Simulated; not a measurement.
**LaSiRu: reading a single point**

```yaml
crystal:
  lattice:
    - [4.27951, 4.27951, 0.00000]
    - [4.27951, -4.27951, 0.00000]
    - [0.00000, 0.00000, 7.19315]
  atoms:
    - { symbol: Si, position: [0.25000, 0.00000, 0.17500] }
    - { symbol: Si, position: [0.75000, 0.50000, 0.17500] }
    - { symbol: Si, position: [0.25000, 0.50000, 0.82500] }
    - { symbol: Si, position: [0.75000, 0.00000, 0.82500] }
    - { symbol: La, position: [0.25000, 0.00000, 0.67900] }
    - { symbol: La, position: [0.75000, 0.50000, 0.67900] }
    - { symbol: La, position: [0.25000, 0.50000, 0.32100] }
    - { symbol: La, position: [0.75000, 0.00000, 0.32100] }
    - { symbol: Ru, position: [0.00000, 0.75000, 0.00000] }
    - { symbol: Ru, position: [0.50000, 0.25000, 0.00000] }
    - { symbol: Ru, position: [0.00000, 0.25000, 0.00000] }
    - { symbol: Ru, position: [0.50000, 0.75000, 0.00000] }
```

Level: PBE, no spin polarisation; 420 eV; 6×6×5 Γ-centred mesh; fermi-dirac occupations (width 0.1 eV); the program, fixed geometry.

Electronic structure: It is a metal, with about 10 states/eV a cell as the mean within 0.25 eV of the Fermi level, mostly La d (47 %) and Ru d (28 %).
Stress: The pressure is -3.6 GPa (compression positive), so with the atoms held at these fractions the cell would first shrink. The principal stresses -4.3, -3.2, -3.2 GPa differ, so its shape would change too.
Charges: Bader charges in e: La +1.18, Si -0.38, Ru -0.80. In the mean La gives up most and Ru takes most.
Formation energy: -0.77 eV an atom against the elements' usual phases (free molecules for gases, crystals otherwise, with no correction for O₂ or N₂), so it is bound against them; other compounds may still compete. Relaxing would lower it.
Forces: The largest is on Si1 (and as large on other atoms): 0.73 eV/Å, components (0.00, 0.00, -0.73). It makes 60° with the line to a nearest neighbour, Ru9 at 2.48 Å.

Origin: a database entry at a rescaled volume. Caveats: f levels without a U or exact exchange are poorly placed.

Run time: the run behind this (12 atoms in its input) took 2.5 min of wall time on one thread (processor not recorded). The program was a development build.
